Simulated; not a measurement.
Crystal: MnO2.

```
CELL_PARAMETERS angstrom
2.90416 0.00000 0.00000
0.00000 3.84481 0.00000
0.00000 0.00000 6.16426
ATOMIC_POSITIONS crystal
Mn 0.50000 0.50000 0.34330
Mn 0.00000 0.00000 0.65670
O 0.50000 0.00000 0.83757
O 0.00000 0.50000 0.16243
O 0.50000 0.00000 0.42180
O 0.00000 0.50000 0.57820
```

Measurements of this composition are mostly on another form, of space group No. 136.

Base run:

* Program: an electronic-structure code
* Functional: PBEsol
* Potentials or basis: built-in PAW
* Cutoff: 420 eV (not typed: the program's choice for these potentials)
* k mesh: 8 × 6 × 4
* Occupations: fermi-dirac, width 0.05 eV
* Spin: collinear spin, ferromagnetic start
* Starting moments: [6.0, 6.0, 0.0, 0.0, 0.0, 0.0] μB
* Fixed moment: 12 μB

Its results: pressure 35.3 GPa; site moments Mn +3.40; O +0.90, +0.70 μB; largest force 3.315 eV/Å.

Question: The run is repeated on the same cell with these changes: fixed moment from 12 μB to 8 μB; moments at the start from [6.0, 6.0, 0.0, 0.0, 0.0, 0.0] to [4.0, 4.0, 0.0, 0.0, 0.0, 0.0]. What comes out?

Answer: Pressure -0.3 GPa; site moments Mn +2.73; O +0.43, +0.19 μB; largest force 0.840 eV/Å.

Caveats: the total moment is fixed, so each spin has its own Fermi level; only a ferromagnetic start was run, and an antiferromagnetic order may lie lower in energy; the PAW data sets come from PBE, with cores solved anew for the run's functional, which leaves a small shift of forces and pressure; the thresholds are loose for stress; the pressure on the cell as given is tens of GPa (some runs); forces of over 1 eV/Å show positions far from the minimum, so gaps and moduli don't describe the material at rest (some runs).

Cost: of two timed runs behind this (PBEsol single point; inputs of 6 atoms), the shorter took 15 s of wall time and the longer 18 s, on 2 threads of Arm Neoverse V1. Launch command: `dft run input.yaml --threads 2 --pin off --max-ram 5632MiB --backend cpu --events-out ev --progress --plain --runs-dir out`. The hosts were shared with other jobs. The program was a development build.
